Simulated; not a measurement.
## RbAu: the effect of functional

RbAu:

```
Au Rb
1.0
     4.17837    0.00000    0.00000
     0.00000    4.17837    0.00000
     0.00000    0.00000    4.17837
Au Rb
1 1
Direct
  0.00000 0.00000 0.00000
  0.50000 0.50000 0.50000
```

The cell isn't the ideal one: volume scaled by 1.06.

Alike in all runs:

| Property | Result |
| --- | --- |
| Program | unnamed code |
| Task | single point |
| Potentials or basis | built-in PAW |
| k mesh | 7 × 7 × 7 |
| Occupations | fermi-dirac, width 0.05 eV |
| Spin | no spin polarisation |

```tsv
functional	cutoff	gap on the mesh (eV)	pressure (GPa)
LDA	420 eV (not typed: the program's choice for these potentials)	1.07	-2.8
PBE	420 eV (not typed: the program's choice for these potentials)	1.14	0.1
PBEsol	420 eV (not typed: the program's choice for these potentials)	1.09	-1.4
r2SCAN	500 eV (not typed: the program's choice for these potentials)	?	?
```

**Question.** What does the run with functional r2SCAN give?

**Answer.** gap on the mesh 1.41 eV; pressure -0.8 GPa.

Caveats: odd divisions of the mesh miss points on the zone boundary, where band edges often lie, so the gap on the mesh can be too wide; spin-orbit coupling is left out, which moves the levels of the heavy elements; the PAW data sets come from PBE, with cores solved anew for the run's functional, which leaves a small shift of forces and pressure (some runs).

A k mesh can miss the band edges.

Wall time of the runs with 2 atoms in the input: LDA single point, 0.88 s; PBE single point, 0.95 s; r2SCAN single point, 2.8 s; PBEsol single point, 5 s. They ran on 2 threads of Intel Xeon Platinum 8259CL (Skylake/Cascade Lake). Each time covers all that its run computed. The hosts were shared with other jobs. The program was a development build.
